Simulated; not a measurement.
# Two runs on Cu$_{3}$Pd

The cell is COD entry 1525112, as deposited and not checked against the literature; nothing was relaxed.

First run: DFT, PBE, all-electron PAW with datasets made for the crystal, scalar-relativistic.

Command: `dft run input.yaml --threads 1 --pin off --max-ram 4096MiB --backend cpu --events-out ev --progress --plain --runs-dir out` The run took 58 s on 1 thread of Arm Neoverse V2, with other jobs on the host, peak memory 1.1 GiB.

```yaml
crystal:
  lattice:
    - [3.697, 0.0, 0.0]
    - [0.0, 3.697, 0.0]
    - [0.0, 0.0, 3.659]
  atoms:
    - { symbol: Cu, position: [0.0, 0.5, 0.5] }
    - { symbol: Cu, position: [0.5, 0.0, 0.5] }
    - { symbol: Cu, position: [0.5, 0.5, 0.0] }
    - { symbol: Pd, position: [0.0, 0.0, 0.0] }
kpoints:
  mp_grid: { grid: [11, 11, 11] }
  band_path:
    path:
      - [0.0, 0.0, 0.0]
      - [0.0, 0.5, 0.0]
      - [0.5, 0.5, 0.0]
      - [0.0, 0.0, 0.0]
      - [0.0, 0.0, 0.5]
      - [0.0, 0.5, 0.5]
      - [0.5, 0.5, 0.5]
      - [0.0, 0.0, 0.5]
      - [0.0, 0.5, 0.0]
    npoints: 8
scf:
  occupations: { method: fermi_dirac, width: 0.05 }
hamiltonian:
  xc: pbe
  pseudopotentials: { kind: all_electron, datasets: crystal }
output:
  forces: true
  stress: true
  eigenvalues: true
  efg: { contact_densities: true }
```

Result: converged; pressure 4.67 GPa; 13 SCF iterations.

Spin polarisation is left out, and whether a magnetic state lies lower isn't shown here.

The input is then changed:

```diff
@@ -10,5 +10,5 @@
     - { symbol: Pd, position: [0.0, 0.0, 0.0] }
 kpoints:
-  mp_grid: { grid: [11, 11, 11] }
+  mp_grid: { grid: [4, 4, 4] }
   band_path:
     path:
@@ -25,4 +25,5 @@
 scf:
   occupations: { method: fermi_dirac, width: 0.05 }
+  mixing: { algorithm: msr1, beta: 0.05 }
 hamiltonian:
   xc: pbe
@@ -33,3 +34,4 @@
   eigenvalues: true
   efg: { contact_densities: true }
+accuracy: medium
```

Question: What does the second run give?

Answer: It converged; energy at zero smearing -5.3 meV/atom from the first run; pressure 3.91 GPa; 15 SCF iterations.
